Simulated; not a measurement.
Runs of the program on FeAgO2. Symmetry: R-3m, No. 166, trigonal system. The conventional cell has a = 3.039 Å, b = 3.039 Å, c = 18.590 Å, α = 90.00°, β = 90.00°, γ = 120.00°. Ag (site symmetry -3m) has 2 O at 2.07 Å as nearest neighbours. Around Fe (site symmetry -3m) lie 6 O at 2.04 Å. O (site symmetry 3m) is surrounded by 3 Fe at 2.04 Å and 1 Ag at 2.07 Å.

| task | level | spin | cell | k mesh | points for each segment of the path | gap on the mesh (eV) | pressure (GPa) | moment (μB) | relaxed volume (Å³/atom) | largest force (eV/Å) |
| --- | --- | --- | --- | --- | --- | --- | --- | --- | --- | --- |
| relaxation of cell and atoms | PBEsol+D3(BJ) | collinear, ferromagnetic start | relaxed | 10 × 10 × 10 | - | - | 0.0 | 1.04 | 10.58 | - |
| band structure | LDA | non-collinear, ferromagnetic start, SOC | as given | 7 × 7 × 7 | 14 | none | (c) | 3.66 | - | 0.50 |
| band structure | PBEsol | collinear, ferromagnetic start | as given | 10 × 10 × 10 | 14 | none | -3.9 | 4.54 | - | (a) |
| relaxation of cell and atoms | PBE+D3(BJ) | collinear, ferromagnetic start | relaxed | 10 × 10 × 10 | - | none | 0.0 | 4.67 | (b) | - |
| relaxation of cell and atoms | PBE+D4 | collinear, ferromagnetic start | relaxed | 10 × 10 × 10 | - | - | 0.0 | 4.61 | 12.28 | - |
| relaxation of cell and atoms | PBEsol | collinear, ferromagnetic start | relaxed | 10 × 10 × 10 | - | - | 0.0 | 1.04 | 10.79 | - |

Alike in all rows: potentials or basis built-in PAW; cutoff (eV) 420; smearing fermi-dirac 0.05 eV.

Fill in the values left out.

(a) 0.04; (b) 12.37; (c) -13.6.

Caveats: a cell with one magnetic atom can't hold antiferromagnetic order, which such compounds often take; the plane-wave basis is chosen anew once the cell has moved, so the energies of steps on either side of that aren't comparable (some runs); the PAW data sets come from PBE, with cores solved anew for the run's functional, which leaves a small shift of forces and pressure (some runs); semilocal functionals often make such compounds metallic where correlation or magnetic order opens a gap, which also shifts bond lengths (some runs); the volume moved by -15 % from the deposited cell, more than functionals usually miss (some runs); the thresholds are loose for stress (some runs); pairwise dispersion overbinds metals, which lowers pressure and volume (some runs).

A k mesh can miss the band edges, and rows without SOC leave out spin-orbit coupling on Ag.

A gap of «none» marks a metal or a gap under the smearing width.

Wall-clock times with 4 atoms in the input: PBE+D4 cell relaxation, 26 s; PBE+D3(BJ) cell relaxation, 27 s; PBEsol band structure, 27 s; PBEsol+D3(BJ) cell relaxation, 35 s; PBEsol cell relaxation, 1.8 min; LDA band structure with spin-orbit coupling, 2.7 min. They ran on 2 threads of AMD EPYC 7R43 (Zen 3) or AMD EPYC 9R45 (Zen 5). Launch command: `dft run input.yaml --threads 2 --pin off --max-ram 5632MiB --backend cpu --events-out ev --progress --plain --runs-dir out`. Each time covers all that its run computed. The hosts were shared with other jobs. The program was a development build.
